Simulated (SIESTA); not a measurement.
Runs of SIESTA 5.4.2 on YN. Symmetry: F-43m, No. 216, cubic system. The conventional cell has a = 5.296 Å, b = 5.296 Å, c = 5.296 Å, α = 90.00°, β = 90.00°, γ = 90.00°. Y (site symmetry -43m) has 4 N at 2.29 Å as nearest neighbours. N (site symmetry -43m) has 4 Y at 2.29 Å as nearest neighbours. The cell comes from a database or a generator and needn't be the stable form of this composition.

```tsv
task	level	potentials or basis	gap on the mesh (eV)	pressure (GPa)	V0 of scaled cells (Å³/atom)	B0 (GPa)
equation of state	LDA	PseudoDojo 0.4 standard (LDA files), DZP (energy shift 0.003 Ry; two zetas on semicore shells)	-	-	17.74	(b)
band structure	LDA	PseudoDojo 0.4 standard (LDA files), DZP (energy shift 0.003 Ry; two zetas on semicore shells)	(a)	(c)	-	-
equation of state	PBEsol	PseudoDojo 0.4 standard (PBEsol files), DZP (energy shift 0.003 Ry; two zetas on semicore shells)	-	-	18.15	116
band structure	PBEsol	PseudoDojo 0.4 standard (PBEsol files), DZP (energy shift 0.003 Ry; two zetas on semicore shells)	2.14	-2.5	-	-
```

Alike in all rows: no spin polarisation; cell as given; k mesh 9 × 9 × 9; smearing fermi-dirac 0.05 eV; grid cutoff 800 Ry; energy shift 0.003 Ry.

Q: Fill in the values left out.

A: (a) 2.17; (b) 122; (c) -5.1.

Caveats: the basis of atomic orbitals isn't converged, which shifts pressures, moduli and gaps; the mesh misses the band edges, which the band path finds closer together (some runs).

A k mesh can miss the band edges, and the runs leave out spin-orbit coupling on Y.

Not every run made on this cell is shown here.

Wall-clock times with 2 atoms in the input: LDA band structure, 60 s; PBEsol band structure, 62 s; LDA equation of state, 6.3 min; PBEsol equation of state, 6.5 min. They ran on one thread of Arm Neoverse V1 or Arm Neoverse V2. This isn't a like-for-like benchmark. The hosts were shared with other jobs, which can slow a run.
